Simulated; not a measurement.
Crystal: Al2O3.

```
Al O
1.0
     4.43348   -2.86990    0.00000
     4.43348    2.86990    0.00000
    -2.18855    0.00000    4.65786
Al O
4 6
Direct
  0.74202 0.92725 0.41896
  0.25798 0.07275 0.58104
  0.92725 0.74202 0.91896
  0.07275 0.25798 0.08104
  0.39269 0.18062 0.35495
  0.95736 0.04264 0.25000
  0.81938 0.60731 0.14505
  0.60731 0.81938 0.64505
  0.04264 0.95736 0.75000
  0.18062 0.39269 0.85495
```

The cell comes from a database or a generator and needn't be the stable form of this composition.

Base run:

| Property | Result |
| --- | --- |
| Program | unnamed code |
| Functional | BLYP |
| Potentials or basis | built-in PAW |
| Cutoff | 420 eV (not typed: the program's choice for these potentials) |
| k mesh | 6 × 6 × 6 |
| Occupations | fermi-dirac, width 0.05 eV |
| Spin | no spin polarisation |

Its results: band gap on the k mesh 4.74 eV, direct; pressure 2.6 GPa; largest force 0.070 eV/Å.

After a change of settings the same cell gave: band gap on the k mesh 4.42 eV, direct; pressure -7.3 GPa; largest force 0.373 eV/Å. Which change was it?
A. functional from BLYP to RPBE
B. functional from BLYP to PBEsol
C. functional from BLYP to r2SCAN; cutoff from 420 eV (not typed: the program's choice for these potentials) to 500 eV (not typed: the program's choice for these potentials)
D. functional from BLYP to LDA

D.

LDA binds more tightly than BLYP, so the same cell stands under less pressure.

Caveats: the PAW data sets come from PBE, with cores solved anew for the run's functional, which leaves a small shift of forces and pressure.

Run times: 7 timed runs behind this (inputs of 10 atoms) needed 17 to 33 s of wall time each (median 18 s), on 4 threads of Arm Neoverse V2. Launch command: `dft run input.yaml --threads 4 --pin off --max-ram 11264MiB --backend cpu --events-out ev --progress --plain --runs-dir out`. The hosts were shared, so the times are rough. The program was a development build.
